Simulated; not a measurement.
# A film clamped to a substrate in AlGaAs2

These are results of an electronic-structure code, DFT PBEsol, scalar-relativistic, plane waves, PAW, not measurements. Settings: plane waves to 420 eV, k-mesh 12×12×12 (Γ-centred), Gaussian smearing 0.05 eV. No spin polarisation. Energies are free energies at this smearing, counted from the undisturbed cell; pressure is positive in compression.

The undisturbed cell (relaxed at this level; it needn't be the usual structure):

```xyz
4
Lattice="2.0043 1.1572 6.5443 -2.0043 1.1572 6.5443 0.0000 -2.3143 6.5443" Properties=species:S:1:pos:R:3 pbc="T T T"
Al    0.0000    0.0000   19.6284
Ga    0.0000    0.0000    9.8191
As    0.0000    0.0000    2.4541
As    0.0000    0.0000   12.2724
```

The cell (4 atoms, V0 = 91.07 Å³) is strained by p along both x and y and by q along z, fractional coordinates fixed. τp = (1/V0) ∂E/∂p = (σxx + σyy)(1 + p)(1 + q) and τq = (1/V0) ∂E/∂q = σzz(1 + p)², with tension positive.

| p | q | ΔE (meV/atom) | τp (GPa) | τq (GPa) |
| --- | --- | --- | --- | --- |
| 0.000 | 0.000 | 0.00 | 0.04 | 0.01 |
| -0.030 | 0.000 | 26.75 | -13.20 | -1.40 |
| 0.030 | 0.000 | 22.45 | 10.00 | 1.11 |
| 0.000 | -0.030 | 11.97 | -1.25 | -5.90 |
| 0.000 | 0.030 | 9.93 | 1.23 | 4.43 |

**Question.** Get the second derivatives of the energy density.

**Answer.** Central differences give A = ∂τp/∂p = 387 GPa (C11 + C22 + 2 C12), C = ∂τq/∂q = 172 GPa (C33) and the cross term B = ∂τq/∂p = 42 GPa (C13 + C23); ∂τp/∂q = 41 GPa must equal B, and any difference shows higher-order terms. Steps this large leave an error of some per cent of A or C in all of these, which can swamp a small B. The ions are clamped.

**Question.** A film of this crystal grows with z along the normal on a substrate that imposes p. How does its thickness respond, and what does the misfit cost?

**Answer.** Count p and q from the stress-free cell. A free surface needs τq = 0, so q = −(B/C) p = -0.24 p. The energy density left is (A − B²/C) p²/2 = M p², with the biaxial modulus M = 188 GPa; a misfit of 1 % costs 2.67 meV/atom, against 2.75 meV/atom if the thickness were held.

At p = 0.030 the energies along q are 29.5 (q = -0.030), 22.4 (q = 0.000), 36.9 (q = 0.030) meV/atom.

**Question.** Does the linear rule hold at this misfit?

**Answer.** A parabola through the lowest point and its neighbours has its minimum at q = -0.005, 22.1 meV/atom. With the stress left in the starting cell, τp0 and τq0, linear elasticity gives q = −(τq0 + Bp)/C = -0.007 and E = V0(τp0 p + τq0 q + Ap²/2 + Bpq + Cq²/2)/N = 24.2 meV/atom. The two agree within a tenth in energy.

Forces appear on the atoms along this scan, and letting them relax would lower the energy and soften the response.

Run times: 16 of the runs behind this (PBEsol single point; inputs of 4 atoms) took 8.7 to 15 s of wall time each (median 9.7 s), on 1 to 2 threads of AMD EPYC 9R45 (Zen 5) or Intel Xeon 6975P-C (Granite Rapids). Launch command of the longest: `dft run input.yaml --threads 2 --pin off --max-ram 5120MiB --backend cpu --events-out ev --progress --plain --runs-dir out`. The hosts were shared with other jobs. The program was a development build.
